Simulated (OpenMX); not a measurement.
**CaS (Oldhamite) under changes of volume**

One of the cells (22.979 Å³/atom); the others are scaled copies at fixed shape and fractional positions:

```
CELL_PARAMETERS angstrom
0.00000 2.84300 2.84300
2.84300 0.00000 2.84300
2.84300 2.84300 0.00000
ATOMIC_POSITIONS crystal
Ca 0.00000 0.00000 0.00000
S 0.50000 0.50000 0.50000
```

- Program: OpenMX 3.8.5
- Functional: PBE
- Potentials or basis: OpenMX 2013 PBE set, Ca9.0-s3p2d1, S7.0-s2p2d1f1, fixed grid of 35 × 35 × 35 points
- k mesh: 9 × 9 × 9
- Occupations: fermi-dirac, width 0.05 eV
- Spin: no spin polarisation

```tsv
volume (Å³/atom)	energy over the lowest point (meV/atom)	gap on the mesh (eV)
21.600	?	?
22.060	14.35	2.20
22.519	5.87	2.25
22.979	1.18	2.30
23.439	0.00	2.34
23.898	1.90	2.38
24.358	6.66	2.41
```

Q: What does the run at 21.600 Å³/atom give?

A: Energy over the lowest point 27.21 meV/atom; gap on the mesh 2.15 eV.

Worked out: A Birch-Murnaghan fit of order 3 (a polynomial in V^(-2/3)) to the other rows has its minimum at 23.38 Å³/atom with B0 = V·E''(V) = 56 GPa and B' = 4.1. It gives 27.10 meV/atom at 21.600 Å³/atom, against the run's 27.21. A straight line through the other rows of the gap, of slope 2.14 eV per unit of ln V, extrapolates to 2.16 eV, against the run's 2.15.

Energies are extrapolated to zero smearing.

Caveats: an odd mesh through Γ misses points on the zone boundary, where band edges often lie; the basis of atomic orbitals isn't converged, which shifts pressures, moduli and gaps.

Run times: 7 timed runs behind this (PBE single point; inputs of 2 atoms) took 75 to 93 s of wall time each (median 78 s), on one thread of Arm Neoverse V1. Launch command: `openmx CaS.dat -nt 1 > CaS.std`. The hosts were shared with other jobs.
